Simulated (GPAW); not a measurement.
# LiHPd (P4/mmm) in GPAW: convergence with smearing width (eV)

Aim: find how far smearing width (eV) must go before the results for LiHPd settle, at r2SCAN. This setting moves, with any that are tied to it; all else stays.

All numbers are computed with GPAW 26.7.0; they aren't measurements. Logs are shortened: lines on timing, memory, paths and dates and some standing lists are left out, and cuts for length are marked. The log counts tension as positive stress, the text compression.

## 1. The structure

It takes space group P4/mmm (No. 123, tetragonal). The conventional cell has a = 2.779 Å, b = 2.779 Å, c = 3.904 Å, α = 90.00°, β = 90.00°, γ = 90.00°. Pd (site symmetry 4/mmm) has 4 H at 1.97 Å as nearest neighbours. Li (site symmetry 4/mmm) is surrounded by 2 H at 1.95 Å. Around H (site symmetry 4/mmm) lie 2 Li at 1.95 Å and 4 Pd at 1.97 Å.

The cell comes from a database or a generator and needn't be the stable form of this composition.

## 2. With smearing width (eV) 0.5

run.py reads:

```python
from ase.dft.bandgap import bandgap
from ase.io import read, write
from ase.units import GPa
from gpaw import GPAW, PW

atoms = read('LiHPd.xyz')

calc = GPAW(mode=PW(800),
            xc='MGGA_X_R2SCAN+MGGA_C_R2SCAN',
            kpts={'size': (7, 7, 5), 'gamma': True},
            occupations={'name': 'fermi-dirac', 'width': 0.5},
            nbands=20,
            convergence={'density': 1e-05, 'energy': 1e-05},
            maxiter=100,
            txt='gpaw.txt')
atoms.calc = calc
energy = atoms.get_potential_energy()
forces = atoms.get_forces()
stress = atoms.get_stress()
calc.write('gs.gpw')
write('result.traj', atoms)
print(f'Energy: {energy:.6f} eV')
print('Forces (eV/A):')
print(forces.round(4))
print('Stress (GPa):', (stress / GPa).round(3))
print('Fermi level:', round(calc.get_fermi_level(), 4), 'eV')
print(f'Gap: {bandgap(calc)[0]:.4f} eV, direct: {bandgap(calc, direct=True)[0]:.4f} eV')
```

LiHPd.xyz reads:

```xyz
3
Lattice="2.7794667000 0.0000000000 0.0000000000 0.0000000000 2.7794667000 0.0000000000 0.0000000000 0.0000000000 3.9043154300" Properties=species:S:1:pos:R:3 pbc="T T T"
Pd     0.0000000000      0.0000000000      0.0000000000
Li     1.3897333500      1.3897333500      1.9521577150
H      1.3897333500      1.3897333500      0.0000000000
```

Potentials or basis: GPAW PAW data sets (gpaw-data 1.2.1), pw.

The run is started by

```sh
$ OMP_NUM_THREADS=1 python run.py
```

It took 43 s on 1 thread of Arm Neoverse V2, shared host; peak memory 0.24 GiB.

Results:

```
Free energy            : -24.1057 eV
Pressure               : 2.2 GPa
Band gap on the k mesh : none (metal or under the smearing width)
```

## 3. With smearing width (eV) 0.3

Edit run.py of step 2 so:

```diff
@@ -10,3 +10,3 @@
             kpts={'size': (7, 7, 5), 'gamma': True},
-            occupations={'name': 'fermi-dirac', 'width': 0.5},
+            occupations={'name': 'fermi-dirac', 'width': 0.3},
             nbands=20,
```

LiHPd.xyz is that of step 2.

Potentials or basis: GPAW PAW data sets (gpaw-data 1.2.1), pw.

The run is started by

```sh
$ OMP_NUM_THREADS=1 python run.py
```

It took 42 s on 1 thread of Arm Neoverse V2, shared host; peak memory 0.24 GiB.

Results:

```yaml
Free_energy: -23.9705 eV
Pressure: 1.6 GPa
Band_gap_on_the_k_mesh: none (metal or under the smearing width)
```

## 4. With smearing width (eV) 0.2

Edit run.py of step 3 so:

```diff
@@ -10,3 +10,3 @@
             kpts={'size': (7, 7, 5), 'gamma': True},
-            occupations={'name': 'fermi-dirac', 'width': 0.3},
+            occupations={'name': 'fermi-dirac', 'width': 0.2},
             nbands=20,
```

LiHPd.xyz is that of step 3.

The run is started by

```sh
$ OMP_NUM_THREADS=1 python run.py
```

Wall time 43 s (1 thread of Arm Neoverse V2, shared host); peak memory 0.24 GiB.

The run converged. Its results:

```yaml
Free_energy: -23.9342 eV
Pressure: 1.5 GPa
Band_gap_on_the_k_mesh: none (metal or under the smearing width)
```

## 5. With smearing width (eV) 0.15

Edit run.py of step 4 so:

```diff
@@ -10,3 +10,3 @@
             kpts={'size': (7, 7, 5), 'gamma': True},
-            occupations={'name': 'fermi-dirac', 'width': 0.2},
+            occupations={'name': 'fermi-dirac', 'width': 0.15},
             nbands=20,
```

LiHPd.xyz is that of step 4.

The run is started by

```sh
$ OMP_NUM_THREADS=1 python run.py
```

Wall time 43 s (1 thread of Arm Neoverse V2, shared host); peak memory 0.24 GiB.

Results (log left out):

```yaml
Free_energy: -23.9220 eV
Pressure: 1.6 GPa
Band_gap_on_the_k_mesh: none (metal or under the smearing width)
```

## 6. With smearing width (eV) 0.1

Edit run.py of step 5 so:

```diff
@@ -10,3 +10,3 @@
             kpts={'size': (7, 7, 5), 'gamma': True},
-            occupations={'name': 'fermi-dirac', 'width': 0.15},
+            occupations={'name': 'fermi-dirac', 'width': 0.1},
             nbands=20,
```

LiHPd.xyz is that of step 5.

Potentials or basis: GPAW PAW data sets (gpaw-data 1.2.1), pw.

The run is started by

```sh
$ OMP_NUM_THREADS=1 python run.py
```

It took 44 s on 1 thread of Arm Neoverse V2, shared host; peak memory 0.23 GiB.

It converged, with:

```yaml
Free_energy: -23.9132 eV
Pressure: 1.6 GPa
Band_gap_on_the_k_mesh: none (metal or under the smearing width)
```

## 7. With smearing width (eV) 0.05

Edit run.py of step 6 so:

```diff
@@ -10,3 +10,3 @@
             kpts={'size': (7, 7, 5), 'gamma': True},
-            occupations={'name': 'fermi-dirac', 'width': 0.1},
+            occupations={'name': 'fermi-dirac', 'width': 0.05},
             nbands=20,
```

LiHPd.xyz is that of step 6.

The run is started by

```sh
$ OMP_NUM_THREADS=1 python run.py
```

Run time: 43 s. Hardware: 1 thread of Arm Neoverse V2, shared host; peak memory 0.24 GiB.

The run converged. Its results:

```
Free energy            : -23.9068 eV
Pressure               : 1.6 GPa
Band gap on the k mesh : none (metal or under the smearing width)
```

## 8. With smearing width (eV) 0.025

Edit run.py of step 7 so:

```diff
@@ -10,3 +10,3 @@
             kpts={'size': (7, 7, 5), 'gamma': True},
-            occupations={'name': 'fermi-dirac', 'width': 0.05},
+            occupations={'name': 'fermi-dirac', 'width': 0.025},
             nbands=20,
```

LiHPd.xyz is that of step 7.

The run is started by

```sh
$ OMP_NUM_THREADS=1 python run.py
```

Wall time 43 s (1 thread of Arm Neoverse V2, shared host); peak memory 0.24 GiB.

It converged, with:

```
Free energy            : -23.9041 eV
Pressure               : 1.6 GPa
Band gap on the k mesh : none (metal or under the smearing width)
```

## 9. With smearing width (eV) 0.01

Edit run.py of step 8 so:

```diff
@@ -10,3 +10,3 @@
             kpts={'size': (7, 7, 5), 'gamma': True},
-            occupations={'name': 'fermi-dirac', 'width': 0.025},
+            occupations={'name': 'fermi-dirac', 'width': 0.01},
             nbands=20,
```

LiHPd.xyz is that of step 8.

Potentials or basis: GPAW PAW data sets (gpaw-data 1.2.1), pw.

The run is started by

```sh
$ OMP_NUM_THREADS=1 python run.py
```

gpaw.txt:

```text
__  _  _
 | _ |_)|_||  |
 |__||  | ||/\| - 26.7.0

Input parameters:
  mode=PW(ecut=800.0),
  convergence={'density': 1e-05, 'energy': 1e-05},
  kpts=MonkhorstPack(size=(7, 7, 5), gamma=True),
  maxiter=100,
  nbands=20,
  occupations=Occupations(name='fermi-dirac', width=0.01),
  xc=XC(name='MGGA_X_R2SCAN+MGGA_C_R2SCAN')

Diagonalizing LCAO Hamiltonian
Converting LCAO to pw mode
   .------.
  /|      |
 * |      |
 | |      |
 | | Li   |
 | .------.
 |/  H   /
 Pd-----*

Atoms  # Å, Bohr magnetons
|   | symbol |        x |        y |        z |    initial magnetic moments |
|---|--------|----------|----------|----------|-----------------------------|
| 0 |     Pd | 0.000000 | 0.000000 | 0.000000 | ( 0.0000,  0.0000,  0.0000) |
| 1 |     Li | 1.389733 | 1.389733 | 1.952158 | ( 0.0000,  0.0000,  0.0000) |
| 2 |      H | 1.389733 | 1.389733 | 0.000000 | ( 0.0000,  0.0000,  0.0000) |

Unit cell  # Å
| periodic |        x |        y |        z |  lengths |    angles |
|----------|----------|----------|----------|----------|-----------|
|      yes | 2.779467 | 0.000000 | 0.000000 | 2.779467 | 90.000000 |
|      yes | 0.000000 | 2.779467 | 0.000000 | 2.779467 | 90.000000 |
|      yes | 0.000000 | 0.000000 | 3.904315 | 3.904315 | 90.000000 |

Number of symmetries: 16
Symmetry operations  # r_c * U_cc + t_c -> r_c
|    | kind |            matrix            |
|----|------|------------------------------|
|  0 |  E   |  1, 0, 0,  0, 1, 0,  0, 0, 1 |
|  1 |  σ   |  1, 0, 0,  0, 1, 0,  0, 0,-1 |
|  2 |  σ   |  1, 0, 0,  0,-1, 0,  0, 0, 1 |
|  3 |  C2  |  1, 0, 0,  0,-1, 0,  0, 0,-1 |
|  4 |  σ   |  0, 1, 0,  1, 0, 0,  0, 0, 1 |
|  5 |  C2  |  0, 1, 0,  1, 0, 0,  0, 0,-1 |
|  6 |  C4  |  0, 1, 0, -1, 0, 0,  0, 0, 1 |
|  7 |  S4  |  0, 1, 0, -1, 0, 0,  0, 0,-1 |
|  8 |  C4  |  0,-1, 0,  1, 0, 0,  0, 0, 1 |
|  9 |  S4  |  0,-1, 0,  1, 0, 0,  0, 0,-1 |
| 10 |  σ   |  0,-1, 0, -1, 0, 0,  0, 0, 1 |
| 11 |  C2  |  0,-1, 0, -1, 0, 0,  0, 0,-1 |
| 12 |  σ   | -1, 0, 0,  0, 1, 0,  0, 0, 1 |
[... 129 lines left out ...]
  Pratt-step length: 0.05
  Maximum mixing coefficient: 0.75
  Old densities: 10
  SVD Regularization: 0.005
  Good broyden scale: 1.0
  Trust region scale: 1.0
  Backstep threshold: 4.0
  History deletion threshold: 6.0
  Fourier metric: weight=20.0, sigma=0.015

occupation numbers:
  Fermi-Dirac:
    width: 0.0100  # eV

poisson solver:
  ecut: 6400.0  # eV

xc functional:
  name: MGGA_X_R2SCAN+MGGA_C_R2SCAN with 2 nearest neighbor stencil

convergence criteria:
- Maximum integral of absolute [dens]ity change: 1e-05 electrons / valence electron
- Maximum [total energy] change in last 3 cyles: 1e-05 eV / valence electron
- Maximum integral of absolute [eigenst]ate change: 4e-08 eV^2 / valence electron
maximum number of iterations: 100

SCF iterations
|iter     | |      energy | eigst |  dens |
|---------|-|-------------|-------|-------|
|iter:   1| |  -30.891437 | +0.54 |       |
|iter:   2| |  -25.084313 | -1.23 | -0.75 |
|iter:   3| |  -24.007788 | -1.29 | -0.91 |
|iter:   4| |  -23.892082 | -1.70 | -1.31 |
|iter:   5| |  -23.898709 | -2.30 | -1.77 |
|iter:   6| |  -23.901274 | -3.38 | -2.17 |
|iter:   7| |  -23.902001 | -3.90 | -2.53 |
|iter:   8| |  -23.902004 | -5.26 | -3.29 |
|iter:   9| |  -23.902010c| -5.81 | -3.58 |
|iter:  10| |  -23.902006c| -7.46c| -4.22 |
|iter:  11| |  -23.902007c| -7.36 | -4.57 |
|iter:  12| |  -23.902006c| -7.73c| -5.11c|

Converged in 12 steps
Energy contributions relative to reference atoms: (reference = -137442.768701)

Energy contributions:
  Kinetic:           8.458782
  Coulomb:         -12.122235
  Zero:             -0.194444
  External:          0.000000
  Xc:              -20.043600
  Entropy:          -0.001018
  Spinorbit:         0.000000
  ----------------------------
  Free energy:     -23.902515
  Extrapolated:    -23.902006

dipole moment: (-8.193908, -8.193908, -13.432426)  # |e|*Ang

Fermi level: 5.898
Eigenvalues  # (at kpt = [0.000, 0.000, 0.000])
| band index |      eig [eV] | occ [0-2] |
|------------|---------------|-----------|
|          0 |       -45.920 |     2.000 |
|          1 |       -45.896 |     2.000 |
|          2 |       -45.896 |     2.000 |
|          3 |        -3.681 |     2.000 |
|          4 |         1.060 |     2.000 |
|          5 |         1.490 |     2.000 |
[... 9 lines left out ...]
|         15 |        25.988 |     0.000 |
|         16 |        26.156 |     0.000 |
|        ... |               |           |
|         19 |        27.650 |     0.000 |

No gap
No difference between direct/indirect transitions

Forces  # eV/Ang
|        x |        y |       z |
|----------|----------|---------|
|  0.00000 |  0.00000 | 0.00000 |  # Pd   0
|  0.00000 |  0.00000 | 0.00000 |  # Li   1
| -0.00000 | -0.00000 | 0.00000 |  # H    2

Stress tensor  # eV/Ang^3
|         x |         y |         z |
|-----------|-----------|-----------|
| -0.010642 |  0.000000 |  0.000000 |
|  0.000000 | -0.010642 |  0.000000 |
|  0.000000 |  0.000000 | -0.007745 |

# Writing to gs.gpw (mode='')
```

It took 44 s on 1 thread of Arm Neoverse V2, shared host; peak memory 0.24 GiB.

Results:

```yaml
Free_energy: -23.9025 eV
Pressure: 1.6 GPa
Band_gap_on_the_k_mesh: none (metal or under the smearing width)
```

## 10. The series at a glance

| smearing width (eV) | energy less the tightest run, at zero smearing (meV/atom) | pressure (GPa) | SCF cycles | CPU time (s) | peak memory (GiB) |
| --- | --- | --- | --- | --- | --- |
| 0.5 | 10.25 | 2.19 | 12 | 43 | 0.24 |
| 0.3 | -0.30 | 1.58 | 12 | 42 | 0.24 |
| 0.2 | -1.39 | 1.54 | 12 | 43 | 0.24 |
| 0.15 | -1.46 | 1.56 | 12 | 43 | 0.24 |
| 0.1 | -1.27 | 1.60 | 12 | 44 | 0.23 |
| 0.05 | -0.67 | 1.60 | 12 | 43 | 0.24 |
| 0.025 | -0.25 | 1.58 | 12 | 43 | 0.24 |
| 0.01 | 0.00 | 1.55 | 12 | 44 | 0.24 |

Against the tightest run, the energy stays within 1 meV/atom from 0.05 on; the pressure stays within 0.1 GPa from 0.3 on. Narrower smearing needs a denser k mesh, so at a fixed mesh the narrowest width isn't the most accurate. The tightest run that finished is the yardstick and may itself not be fully converged.

Caveats: the PAW data sets were made with another functional, which shifts forces and pressure a little.
